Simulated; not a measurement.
Structure: ZrS2 in the CdI2-type structure, at its r2SCAN+rVV10 minimum. Zr has 6 S at 2.57 Å; S has 3 Zr at 2.57 Å.

Space group P-3m1 (No. 164). a = 3.674 Å, b = 3.674 Å, c = 5.857 Å, α = 90.00°, β = 90.00°, γ = 120.00°
```json
{"atom": "Zr", "site": "1a", "symmetry": "-3m.", "x": "0.0000", "y": "0.0000", "z": "0.0000"}
{"atom": "S", "site": "2d", "symmetry": "3m.", "x": "0.3333", "y": "0.6667", "z": "0.2462"}
```

The questions ask for values computed with an electronic-structure code on this geometry. Calculated for a static, non-magnetic cell.

Q: What gap does r2SCAN give, and where are the band edges?

A: The r2SCAN gap is indirect, 1.18 eV (k = (-0.089, 0.042, 0) to L), below the direct gap of 1.81 eV at Γ.

Q: What does PBE+SOC give for the gap (12×12×4 mesh)?

A: With PBE+SOC the valence top lies at k = (-0.089, 0.042, 0) and the conduction bottom at L, 0.87 eV higher; the smallest vertical gap, at Γ, is 1.49 eV. The gap differs by -0.31 eV from r2SCAN's.

Q: How does the gap change from r2SCAN to HSE06 (6×6×4)?

A: With HSE06 the valence top lies at k = (-0.089, 0.042, 0) and the conduction bottom at L, 1.67 eV higher; the smallest vertical gap, at Γ, is 2.38 eV. The gap differs by +0.49 eV from r2SCAN's.

Q: Estimate the gap with PBE0 on 6×6×4.

A: With PBE0 the valence top lies at k = (-0.089, 0.042, 0) and the conduction bottom at L, 2.35 eV higher; the smallest vertical gap, at Γ, is 3.07 eV. The gap differs by +1.17 eV from r2SCAN's.

Q: How do these values compare with experiment?

A:
Set against measured values:
- Gap, measured 1.68 eV (indirect): r2SCAN 1.18 (-0.50), PBE+SOC 0.87 (-0.81), HSE06 1.67 (-0.01), PBE0 2.35 (+0.67) eV. Source: 1.68 eV (fundamental indirect gap, quoted from earlier experiment; Literature value; other experiments cited in the same table give 1.70 and 1.78 eV; quoted in “Stress-Tuned Optical Transitions in Layered 1T-MX2 (M= Hf, Zr, Sn; X= S, Se) Crystals”, 2022, arxiv:2210.12074).
Measured gaps include zero-point and thermal shifts, optical ones also the exciton binding, and spin-orbit coupling, which only the levels marked +SOC hold. Reports marked as nanostructured, strained, doped, implanted or mixed samples, and transport gaps, were set aside.

Where an edge lies off the special points, it is a point of the mesh or the k point where a search put PBE's edge or least direct gap, reused for the other functionals, whose own edges may lie a little apart.

Coordinates of k points refer to the reciprocal vectors of the primitive cell of the runs.

The meshes of the hybrids are coarse, so their gaps aren't converged to the digits shown.

PBE's own run along the path (0.88 eV) came before the search for the edges and missed one, so it isn't listed.

Run times: 7 timed runs behind this (inputs of 3 atoms) took 3.3 to 97 s of wall time each (median 19 s), on 2 threads of Arm Neoverse V1. Of these: PBE band structure, 3.3 s; r2SCAN single point, 6.3 s; r2SCAN+rVV10 relaxation, 40 s; PBE0 single point, 95 s; HSE06 single point, 97 s. Launch command: `dft run input.yaml --threads 2 --pin off --max-ram 2211MiB --backend cpu --events-out ev --progress --plain --runs-dir out`. The times give a sense of scale, and aren't a controlled comparison. The hosts were shared with other jobs. The program was a development build.
